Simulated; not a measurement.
# ScPd3: do energies and stresses tell the same story?

The calculation used an electronic-structure code, DFT PBEsol, scalar-relativistic, plane waves, PAW.

Settings: cutoff 420 eV, Γ-centred mesh 10×10×10 on the computed 4-atom cell, Gaussian smearing of 0.10 eV; no spin polarisation.

Relaxed cell: Pm-3m, a = 3.943 Å, b = 3.943 Å, c = 3.943 Å, α = 90.00°, β = 90.00°, γ = 90.00°, 4 atoms in the primitive cell. Whether it is the stable form of this composition wasn't checked.

Energies at zero smearing and pressures from the stress tensor, at volumes with shape and atoms relaxed:
| V (Å³/atom) | E − E(first) (meV/atom) | P (GPa) |
| --- | --- | --- |
| 14.405 | 0.00 | 12.15 |
| 14.865 | -25.18 | 5.54 |
| 15.324 | -32.98 | 0.01 |
| 15.784 | -26.23 | -4.61 |
| 16.244 | -7.35 | -8.47 |

**Question.** Check P = −dE/dV between neighbouring volumes, and get the bulk modulus from the pressures alone.

**Answer.** With 1 eV/Å³ = 160.2 GPa:
```csv
middle V (Å³/atom),−ΔE/ΔV (GPa),mean P (GPa)
14.635,8.775,8.845
15.094,2.718,2.777
15.554,-2.351,-2.300
16.014,-6.581,-6.543
```

The two differ by 0.07 GPa at most. The mean of two end pressures misses the average over a step by about ΔV² P″/12, up to 0.10 GPa here; with that taken off 0.03 GPa remains. The stress is the derivative of the free energy, not of the energy at zero smearing, and with free energies 0.00 GPa remains. Around V = 15.324 Å³/atom, the two neighbours give B = −V ΔP/ΔV = 15.324 × 10.15 / 0.919 = 169.2 GPa, against B0 = 168.2 GPa from the Birch–Murnaghan fit of the energies.

Wall times with 4 atoms in the input, where recorded: PBEsol single point (8 runs), 5.9 to 43 s each; PBEsol cell relaxation, 41 s. They ran on one thread of Arm Neoverse V1. Launch command: `dft run input.yaml --threads 1 --pin off --max-ram 2560MiB --backend cpu --events-out ev --progress --plain --runs-dir out`. The times give a sense of scale, and aren't a controlled comparison. The hosts were shared with other jobs. The program was a development build.
